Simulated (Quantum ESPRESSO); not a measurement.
The system is CuO.

```
Cu O
1.0
     1.99097   -2.15355    0.00000
     1.99097    2.15355    0.00000
     0.00000    0.00000    5.15593
Cu O
2 2
Direct
  0.50000 0.00000 0.00000
  0.00000 0.50000 0.50000
  0.50000 0.50000 0.25000
  0.50000 0.50000 0.75000
```

Measurements of this composition are mostly on another form, of space group No. 15.

| Quantity | Value |
| --- | --- |
| Program | Quantum ESPRESSO 7.5 |
| Task | single point |
| Functional | PBEsol |
| Potentials or basis | GBRV 1.5 PBEsol |
| Cutoff | 762 eV |
| Density cutoff | 6095 eV |
| k mesh | 9 × 9 × 5 |
| Occupations | fermi-dirac, width 0.05 eV |
| Spin | no spin polarisation |

On this cell: pressure -5.6 GPa; largest force under 0.003 eV/Å; band gap on the k mesh none (metal or under the smearing width).

The same run follows on a disturbed copy (atoms moved at random, drawn with an rms of 0.05 Å):

```
Cu O
1.0
     1.99097   -2.15355    0.00000
     1.99097    2.15355    0.00000
     0.00000    0.00000    5.15593
Cu O
2 2
Direct
  0.50139 0.99208 0.99690
  0.99817 0.48870 0.49358
  0.49427 0.50718 0.25213
  0.50850 0.50044 0.74135
```

Q: What does the disturbed cell give?

A: The energy (extrapolated to zero smearing) moves by +7.3 meV/atom; pressure -5.3 GPa; largest force 0.617 eV/Å; band gap on the k mesh none (metal or under the smearing width).

Forces on the atoms (eV/Å):
```
Cu   0.277  0.298 -0.092
Cu   0.203  0.086  0.253
O   -0.182 -0.307 -0.503
O   -0.298 -0.076  0.341
```

Stress tensor (GPa, compression positive):
```
-4.03 -0.81 -0.83
-0.81 -5.51  0.36
-0.83  0.36 -6.44
```

Caveats: the run has no spin polarisation; semilocal functionals often make such compounds metallic where correlation or magnetic order opens a gap, which also shifts bond lengths.

Timing: of two timed runs behind this (PBEsol single point; inputs of 4 atoms), the shorter took 1.7 min of wall time and the longer 2.6 min, on 2 MPI ranks of Arm Neoverse V1. Launch command of the longer: `OMP_NUM_THREADS=1 mpirun -n 2 pw.x -nk 2 -in pw.in > pw.out`. The hosts were shared, so the times are rough.
